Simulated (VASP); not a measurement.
Here is a VASP 6.6.1 calculation.

INCAR

```
SYSTEM = HfH2
PREC = Accurate ; ENCUT = 350
EDIFF = 1E-6 ; ISMEAR = 0
SIGMA = 0.02 ; LREAL = .FALSE.
LASPH = .TRUE. ; NELM = 100
ALGO = Normal ; ISIF = 2
LWAVE = .FALSE. ; LCHARG = .FALSE.
GGA = PE ; NBANDS = 14
```

Contents of KPOINTS:

```
regular mesh
0
G
  6 6 6
  0 0 0
```

Contents of POSCAR:

```
HfH2
1.0
   -1.7390000000      1.7390000000      2.1805000000
    1.7390000000     -1.7390000000      2.1805000000
    1.7390000000      1.7390000000     -2.1805000000
Hf H
1 2
Direct
    0.0000000000      0.0000000000      0.0000000000
    0.2500000000      0.7500000000      0.5000000000
    0.7500000000      0.2500000000      0.5000000000
```

Potentials or basis: VASP PAW PBE potentials, release 64 (Hf_sv_GW, H_GW).

Command:

```sh
$ cat potpaw_PBE.64/Hf_sv_GW/POTCAR potpaw_PBE.64/H_GW/POTCAR > POTCAR
$ mpirun -np 1 vasp_std > vasp.out
```

Task: Predict the band gap on the k mesh.

Result: None (metal or under the smearing width).

Task: Predict the pressure.

Result: -2.9 GPa.

Stress tensor (GPa, compression positive):
```
-2.02  0.00  0.00
 0.00 -2.02  0.00
 0.00  0.00 -4.52
```

Caveat: the k mesh is coarse (spacing up to 0.43 Å⁻¹), so the values aren't converged; the cutoff is under 1.25 times the usual one of these potentials, so pressure, stress and relaxed cells hold a basis-set (Pulay) error. The run has no spin-orbit coupling, so splittings on Hf are missing.

Cost: the PBE single point behind this (3 atoms in its input) took 7.5 s of wall time on one MPI rank of Intel Xeon Platinum 8488C (Sapphire Rapids). The host was shared with other jobs.
